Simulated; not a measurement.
Bands of ZrH

```
Zr H
1.0
     3.24279    0.00000    0.00000
     0.00000    3.24279    0.00000
     0.00000    0.00000    4.94800
Zr H
2 2
Direct
  0.00000 0.50000 0.00000
  0.50000 0.00000 0.50000
  0.00000 0.00000 0.75000
  0.00000 0.00000 0.25000
```

Atom numbers follow the list: Zr1, Zr2, H3, H4.

The cell is COD entry 1540981, as deposited and not checked against the literature; nothing was relaxed.

All numbers below come from an electronic-structure code, DFT, PBE, all-electron LAPW, scalar-relativistic.

The runs use a Γ-centred 9×9×6 k mesh, Fermi–Dirac smearing of 0.02 eV, basis error target 0.5 meV/atom, no spin polarisation.

Points in fractions of the reciprocal vectors of this cell: Γ (0, 0, 0), X (0, 0.5, 0), M (0.5, 0.5, 0), Z (0, 0, 0.5), R (0, 0.5, 0.5), A (0.5, 0.5, 0.5). The path joins them by straight lines in the order Γ–X–M–Γ–Z–R–A–Z–X; legs that retrace an earlier one aren't tabulated. Energies are in eV from the Fermi level.

Task: List the levels at Z between -5 and 3 eV.

Result: -1.73 (×2), 0.04 (×2), 1.80 (×2), 2.36 (×2).

Task: List the levels at X between -5 and 3 eV.

Result: -1.94, -0.73, -0.56, -0.24, 1.68, 1.92, 2.28, 2.96.

Task: List the levels at M between -5 and 3 eV.

Result: -3.99, -2.89 (×2), -1.87, 2.84.

Task: What is the band gap?

Result: none: bands cross the Fermi level, a metal.

Time and hardware: the run behind this (4 atoms in its input) needed 50 s of wall time on one thread of Arm Neoverse V1. Launch command: `dft run input.yaml --threads 1 --pin off --max-ram 3072MiB --backend cpu --events-out ev --progress --plain --runs-dir out`. The host was shared, and the program was a development build.
